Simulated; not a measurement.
# Quadrupolar parameters in AlH3

The cell is a computed structure from the Materials Project (it need not be an observed phase), atoms as given.

Space group Cmcm (No. 63); a = 6.4679, b = 11.0329, c = 6.5396 Å.

| site | Wyckoff | site symmetry | x | y | z |
| --- | --- | --- | --- | --- | --- |
| Al1 | 8d | -1 | 0.2500 | 0.7500 | 0.0000 |
| Al3 | 4b | 2/m.. | 0.5000 | 0.0000 | 0.0000 |
| H7 | 16h | 1 | 0.3092 | 0.1023 | 0.0504 |
| H9 | 8f | m.. | 0.5000 | 0.7144 | 0.0563 |
| H10 | 4c | m2m | 0.5000 | 0.9561 | 0.2500 |
| H11 | 8g | ..m | 0.2929 | 0.2863 | 0.2500 |

One atom of each set is listed; the run and its k-mesh use a cell of 24 atoms with edges of 6.39, 6.39, 6.54 Å.

Computed with an electronic-structure code: DFT, PBE, plane waves and PAW, scalar-relativistic, 420 eV cutoff, Γ-centred 5×5×5 k-points, Fermi–Dirac smearing 0.02 eV.

V_zz is the principal component of the electric field gradient with the largest magnitude, η = (V_xx − V_yy)/V_zz and C_Q = eQV_zz/h.

²⁷Al: I = 5/2, Q = 146.6 mb; ²H: I = 1, Q = 2.858 mb. Quadrupole moments are those of Pyykkö's year-2017 table.

```tsv
site	atoms	first shell	V_zz (10²¹ V/m²)	η	C_Q (MHz)
Al1	4	6 H at 1.70–1.71 Å	-0.035	0.90	-0.126
Al3	2	6 H at 1.70–1.71 Å	0.13	0.14	0.472
H7	8	2 Al at 1.70–1.71 Å, angle 139°; also 1 Al at 3.30 Å	1.30	0.17	0.090
H9	4	2 Al at 1.70 Å, angle 143°; also 3 Al at 3.17–3.35 Å	1.35	0.14	0.094
H10	2	2 Al at 1.71 Å, angle 147°; also 4 Al at 3.23 Å	1.39	0.12	0.096
H11	4	2 Al at 1.71 Å, angle 147°	1.39	0.11	0.096
```

At H7, H9, H10 and H11 V_zz runs parallel to the line that joins its two neighbours (within 1°) in each case.

Time and hardware: a run of the calculation behind this (24 atoms in its input) needed 21 s (wall time) on one thread of Arm Neoverse V1. Launch command: `dft run input.yaml --threads 1 --pin off --max-ram 2560MiB --backend cpu --events-out ev --progress --plain --runs-dir out`. The host was shared, and the program was a development build.
